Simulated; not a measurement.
# Pt: the effect of functional

The system is Pt.

```
Pt
1.0
     2.74214    0.00000    0.00000
    -1.37107    2.37476    0.00000
     0.00000    0.00000    4.75997
Pt
2
Direct
  0.33333 0.66667 0.25000
  0.66667 0.33333 0.75000
```

This isn't the form of Pt at room conditions, which is fcc.

The cell isn't the ideal one: volume scaled by 0.98.

Alike in all runs:

| Item | Value |
| --- | --- |
| Program | unnamed code |
| Task | single point |
| Potentials or basis | all-electron LAPW, scalar-relativistic |
| Basis error allowed | 0.001 eV/atom |
| k mesh | 11 × 11 × 6 |
| Occupations | fermi-dirac, width 0.05 eV |
| Spin | no spin polarisation |

Question: One run gave: pressure -1.2 GPa. Which functional did it use?
A. LDA
B. PBEsol
C. r2SCAN

Answer: C.

```csv
functional,cutoff,pressure (GPa)
LDA,277 eV (chosen from the basis error),-11.0
PBEsol,277 eV (chosen from the basis error),-5.9
r2SCAN,278 eV (chosen from the basis error),-1.2
```

Wall time of the runs with 2 atoms in the input: PBEsol single point, 37 s; LDA single point, 46 s; r2SCAN single point, 52 s. They ran on one thread of Intel Xeon at 2.7 GHz. The times give a sense of scale, and aren't a controlled comparison. The hosts were shared, and the program was a development build.
